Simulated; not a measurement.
# CsAu: what symmetry allows forces and stress to be

```yaml
crystal:
  lattice:
    - [4.42921, 0.07664, 0.08516]
    - [0.07664, 4.42921, 0.08516]
    - [0.08516, 0.08516, 4.49521]
  atoms:
    - { symbol: Cs, position: [0.47509, 0.52491, 0.50000] }
    - { symbol: Au, position: [0.02491, 0.97509, 0.00000] }
```

All numbers below come from an electronic-structure code, DFT PBE, scalar-relativistic, plane waves, PAW.

Cutoff 420 eV; k points 6×6×6 on the computed 2-atom cell (Γ-centred); Gaussian smearing, width 0.02 eV; no spin polarisation.

This distorted cell has space group C2, with 2 operations.

Q: Without a calculation: in which directions can each atom feel a force?

A: A force must be left unchanged by every operation that keeps its atom in place, so it lies in the space that those operations leave fixed. Atoms that the group maps onto each other feel forces of one size.
```tsv
atom	site symmetry	operations at the site	equivalent to atom	allowed force (Cartesian)
Cs1	2	2	1	along (-0.71, 0.71, 0.00)
Au2	2	2	2	along (-0.71, 0.71, 0.00)
```

That leaves 2 independent force components of 6, tied by 1 condition that the forces sum to zero, so 1 remains. A relaxation in this cell that keeps the symmetry moves the atoms in these directions alone.

Q: And the stress tensor?

A: It must be invariant under the point group, which leaves 4 independent components: xx = yy, yz = xz.

Q: Do the computed values obey this?

A: Yes. Forces (eV/Å):
```
Cs1  0.138 -0.138  0.000
Au2 -0.138  0.138  0.000
```

Stress (GPa, compression positive, xx yy zz yz xz xy): -0.14 -0.14 -0.26 -0.12 -0.12 -0.32. The program imposes the same operations on density, forces and stress, so this confirms the analysis and is no independent test of the calculation.

Spin–orbit coupling is left out, which can shift energies with elements as heavy as these.

Cost: the PBE single point behind this (2 atoms in its input) took 4.9 s of wall time on one thread (processor not recorded). Command: `dft run input.yaml --threads 1 --pin off --max-ram 1331MiB --backend cpu --events-out ev --progress --plain --runs-dir out`. The program was a development build.
